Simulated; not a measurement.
**GdOF: what disorder changes**

Computed with a plane-wave PAW code (scalar-relativistic, PAW set soft_2): PBE, collinear spin, 420 eV cutoff. The crystal was solved on a k mesh of 6×6×6 points, the disordered cell on 2×2×2.

The crystal, relaxed (space group 166):

```yaml
crystal:
  lattice:
    - [1.94337, 1.12200, 6.49444]
    - [-1.94337, 1.12200, 6.49444]
    - [0.00000, -2.24401, 6.49444]
  atoms:
    - { symbol: F, position: [0.37057, 0.37057, 0.37057] }
    - { symbol: F, position: [0.62943, 0.62943, 0.62943] }
    - { symbol: Gd, position: [0.24077, 0.24077, 0.24077] }
    - { symbol: Gd, position: [0.75923, 0.75923, 0.75923] }
    - { symbol: O, position: [0.12251, 0.12251, 0.12251] }
    - { symbol: O, position: [0.87749, 0.87749, 0.87749] }
```

18 atoms were packed at random into a cubic cell of 8 % more volume than the crystal, run there for 480 fs with a thermostat set to 2805 K, cooled for 480 fs (to 560 K at the end) and relaxed with the volume free. That is too short for the atoms to find their places (mean square shift in the hot run: Gd 0.6, O 1.6, F 1.5 Å²), so the result is one frozen random packing, not an equilibrated glass.

| neighbours | within (Å) | crystal, mean (range) | disordered, mean (range) | mean distance, crystal (Å) | mean distance, disordered (Å) |
| --- | --- | --- | --- | --- | --- |
| O around Gd | 3.00 | 4.0 | 3.7 (3 to 5) | 2.31 | 2.32 |
| F around Gd | 3.24 | 4.0 | 3.2 (1 to 5) | 2.50 | 2.45 |

The disordered cell lies 0.24 eV an atom above the crystal and takes 15 % more volume. That lies within a few per cent of the volume it was packed at and isn't the density of an equilibrated glass. Its gap on the mesh is 2.63 eV, against 3.31 eV in the crystal. Bader charges: Gd 2.04 to 2.14 e, O -1.33 to -1.26 e, F -0.81 to -0.79 e.

The disordered cell:

```
GdOF disordered
1.0
     6.6395    0.0000    0.0000
     0.0000    6.6395    0.0000
     0.0000    0.0000    6.6395
F Gd O
6 6 6
Direct
  0.0812 0.4797 0.2615
  0.0972 0.2000 0.8826
  0.4865 0.5992 0.4967
  0.0182 0.8064 0.0249
  0.7205 0.1868 0.1674
  0.2556 0.5460 0.8827
  0.3453 0.7461 0.1788
  0.4374 0.2691 0.9879
  0.1213 0.9087 0.6835
  0.7722 0.3881 0.4525
  0.8919 0.4797 0.9488
  0.6231 0.9060 0.6359
  0.6500 0.2890 0.7544
  0.8779 0.6555 0.6568
  0.6139 0.5510 0.1254
  0.8877 0.0710 0.5244
  0.3572 0.9661 0.4334
  0.4160 0.9394 0.9048
```

Caveats: Gd without a U keeps its half-filled shell, but its 4f levels lie too near the Fermi level; open f or d shells may hold a state above the lowest; relaxed at the zone centre alone, so forces of up to 0.2 eV/Å are left on the mesh used here; the cell was held cubic, which leaves uneven stresses of up to 1.1 GPa; one small cell; the crystal itself isn't shown to be the stable phase.

Wall-clock times, where recorded: PBE cell relaxation (2 runs, 6 to 18 atoms), 15 to 21 s each; PBE single point (18 atoms), 24 s; PBE dynamics run (2 runs, 18 atoms), 4.3 to 4.6 min each. They ran on 8 threads of Intel Xeon Platinum 8488C (Sapphire Rapids). Launch command: `dft run input.yaml --threads 8 --pin off --max-ram 14336MiB --backend cpu --events-out ev --progress --plain --runs-dir out`. This isn't a like-for-like benchmark. The hosts were shared, and the program was a development build.
